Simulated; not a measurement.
Zn2GeS3: what symmetry allows forces and stress to be

```xyz
6
Lattice="3.8580 0.0000 0.0000 -1.9290 3.3411 0.0000 0.0000 0.0000 10.5329" Properties=species:S:1:pos:R:3 pbc="T T T"
Zn    1.9290    1.1137    3.7027
Zn    0.0000    2.2274    6.8274
Ge    0.0000    0.3750   10.5326
S     0.0000    0.0000    2.9985
S     1.9290    1.1137    6.1561
S     0.0000    2.2274    9.2810
```

The calculation used an electronic-structure code, DFT PBE, scalar-relativistic, plane waves, PAW.

Cutoff 420 eV; k points 9×9×4 on the computed 6-atom cell (Γ-centred); Gaussian smearing, width 0.02 eV; no spin polarisation.

This distorted cell has space group Cm, with 2 operations.

**Question.** Without a calculation: in which directions can each atom feel a force?

**Answer.** A force must be left unchanged by every operation that keeps its atom in place, so it lies in the space that those operations leave fixed. Atoms that the group maps onto each other feel forces of one size.
| atom | site symmetry | operations at the site | equivalent to atom | allowed force (Cartesian) |
| --- | --- | --- | --- | --- |
| Zn1 | m | 2 | 1 | in the plane normal to (1.00, 0.00, 0.00) |
| Zn2 | m | 2 | 2 | in the plane normal to (1.00, 0.00, 0.00) |
| Ge3 | m | 2 | 3 | in the plane normal to (1.00, 0.00, 0.00) |
| S4 | m | 2 | 4 | in the plane normal to (1.00, 0.00, 0.00) |
| S5 | m | 2 | 5 | in the plane normal to (1.00, 0.00, 0.00) |
| S6 | m | 2 | 6 | in the plane normal to (1.00, 0.00, 0.00) |

That leaves 12 independent force components of 18, tied by 2 conditions that the forces sum to zero, so 10 remain. A relaxation in this cell that keeps the symmetry moves the atoms in these directions alone.

**Question.** And the stress tensor?

**Answer.** It must be invariant under the point group, which leaves 4 independent components: xz, xy vanish.

**Question.** Do the computed values obey this?

**Answer.** Yes. Forces (eV/Å):
```
Zn1  0.000 -0.017  0.023
Zn2  0.000 -0.006 -0.033
Ge3  0.000 -1.449  0.504
S4   0.000  0.040  0.026
S5   0.000  0.005 -0.002
S6   0.000  1.427 -0.517
```

Stress (GPa, compression positive, xx yy zz yz xz xy): -0.06 2.05 1.35 -1.98 0.00 0.00. The program imposes the same operations on density, forces and stress, so this confirms the analysis and is no independent test of the calculation.

Timing: the PBE single point behind this (6 atoms in its input) took 81 s of wall time on one thread (processor not recorded). The program was a development build.
